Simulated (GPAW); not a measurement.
PbSe (Clausthalite):

```xyz
2
Lattice="0.0000 3.0606 3.0606 3.0606 0.0000 3.0606 3.0606 3.0606 0.0000" Properties=species:S:1:pos:R:3 pbc="T T T"
Pb    0.0000    0.0000    0.0000
Se    3.0606    3.0606    3.0606
```

- Program: GPAW 26.7.0
- Task: relaxation of cell and atoms
- Functional: BLYP
- Potentials or basis: PAW data sets generated in the run's folder for this functional
- Cutoff: 600 eV
- Basis: pw
- k mesh: 8 × 8 × 8
- Occupations: fermi-dirac, width 0.05 eV
- Spin: no spin polarisation

At the start: pressure 5.7 GPa; volume 28.67 Å³/atom.

**Question.** Where does the relaxation end?

**Answer.** Over 4 steps the energy falls by 54.5 meV/atom and the volume is 31.99 Å³/atom (+11.6 %); space group Fm-3m (No. 225, to 0.05 Å).

Step by step:
```tsv
step	energy change (eV)	largest force (eV/Å)	pressure (GPa)	volume (Å³)
1	0.0000	0.0000	5.71	57.34
2	-0.0398	0.0000	4.36	58.61
3	-0.1080	0.0000	0.44	63.37
4	-0.1089	0.0000	0.04	63.99
```

Final structure:
```
Pb Se
1.0
     0.00000    3.17460    3.17460
     3.17460    0.00000    3.17460
     3.17460    3.17460    0.00000
Pb Se
1 1
Direct
  0.00000 0.00000 0.00000
  0.50000 0.50000 0.50000
```

The cell as given is a measured one (28.67 Å³/atom); BLYP puts the equilibrium volume +11.6 % from it, thermal expansion not counted.

Caveat: the real-space grid changes only in steps as the cell moves; the volume moved by +12 % from the deposited cell, more than functionals usually miss.

Run time: the BLYP cell relaxation behind this (2 atoms in its input) took 69 s (wall time) on one thread of Arm Neoverse V2. The host was shared, so the time is rough.
